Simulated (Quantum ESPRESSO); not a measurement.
Crystal: LaSb.

```
CELL_PARAMETERS angstrom
0.00000 3.24500 3.24500
3.24500 0.00000 3.24500
3.24500 3.24500 0.00000
ATOMIC_POSITIONS crystal
La 0.00000 0.00000 0.00000
Sb 0.50000 0.50000 0.50000
```

- Program: Quantum ESPRESSO 7.5
- Task: single point
- Functional: PBE
- Potentials or basis: SSSP 1.3 efficiency PBE
- Cutoff: 748 eV
- Density cutoff: 5987 eV
- k mesh: 7 × 7 × 7
- Occupations: fermi-dirac, width 0.05 eV
- Spin: no spin polarisation

On this cell: pressure 1.6 GPa; largest force zero by symmetry; band gap on the k mesh none (metal or under the smearing width).

The same run follows on a disturbed copy (atoms moved at random, drawn with an rms of 0.05 Å):

```
La Sb
1.0
     0.00000    3.24500    3.24500
     3.24500    0.00000    3.24500
     3.24500    3.24500    0.00000
La Sb
1 1
Direct
  0.99346 0.99185 0.01629
  0.49396 0.49807 0.50221
```

Task: What changes?

Result: The energy (extrapolated to zero smearing) moves by +2.9 meV/atom; pressure 1.6 GPa; largest force 0.205 eV/Å; band gap on the k mesh none (metal or under the smearing width).

Forces in eV/Å, atoms in the order of the input:
```
La  -0.094 -0.163  0.081
Sb   0.094  0.163 -0.081
```

Stress tensor (GPa, compression positive):
```
 1.58 -0.03  0.01
-0.03  1.66  0.03
 0.01  0.03  1.57
```

Timing: of two timed runs behind this (PBE single point; inputs of 2 atoms), the shorter took 74 s of wall time and the longer 5.4 min, on one thread of Arm Neoverse V2. Launch command of the longer: `OMP_NUM_THREADS=1 pw.x -in pw.in > pw.out`. The hosts were shared with other jobs.
